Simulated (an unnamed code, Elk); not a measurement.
**MgO: Fourier components of the all-electron density**

```yaml
crystal:
  lattice:
    - [0.00000, 2.13515, 2.13515]
    - [2.13515, 0.00000, 2.13515]
    - [2.13515, 2.13515, 0.00000]
  atoms:
    - { symbol: Mg, position: [0.00000, 0.00000, 0.00000] }
    - { symbol: O, position: [0.50000, 0.50000, 0.50000] }
```

Atom numbers follow the list: Mg1, O2.

Structure: COD 9006462, as refined from experiment and not relaxed. It was measured hot, at 1305 K.

Method: DFT, PBE, all-electron APW+lo, Dirac cores, scalar-relativistic bands in Elk 11.2.3 with local patches.

The runs use a Γ-centred 10×10×10 k mesh, Fermi–Dirac smearing of 0.0272 eV, R·Kmax = 8 on the mean sphere radius, lmax = 10, no spin polarisation; local orbitals for empty d or f shells were added to the species files; the unnamed code's LAPW agrees with Elk's plain run of this crystal within 0.15 eV in the gap (where the two part, Elk's levels and gaps are left out).

|F| is in electrons for the cell listed above (2 atoms), for atoms at rest (no thermal factor, no anomalous dispersion); h k l refer to that cell's reciprocal vectors, one member of each set of equal d and |F|.

```csv
h k l,count,d (Å),sin θ/λ (1/Å),F modulus (e)
1 0 0,8,2.4655,0.203,2.79
0 1 1,6,2.1351,0.234,13.55
1 -1 0,12,1.5098,0.331,?
1 -1 1,24,1.2875,0.388,3.25
0 0 2,8,1.2327,0.406,9.04
2 2 0,6,1.0676,0.468,7.90
2 -1 0,24,0.9797,0.510,?
1 2 -1,24,0.9549,0.524,7.00
3 1 0,24,0.8717,0.574,?
1 -2 -2,24,0.8218,0.608,2.06
3 3 3,8,0.8218,0.608,2.06
2 0 -2,12,0.7549,0.662,5.36
```

(1) Fill in the row 3 1 0.

(2) Fill in the row 2 -1 0.

(3) Fill in the row 1 -1 0.

(4) What is F(000)?

Results:

(1) |F| = 6.32 e.

(2) |F| = 2.64 e.

(3) |F| = 10.75 e.

(4) The number of electrons in the cell, 20.

Wall-clock times with 2 atoms in the input: unnamed code, 8.7 s on one thread (processor not recorded). Time covers all that its run computed. Some hosts were shared, so the times are rough. The unnamed code was a development build.
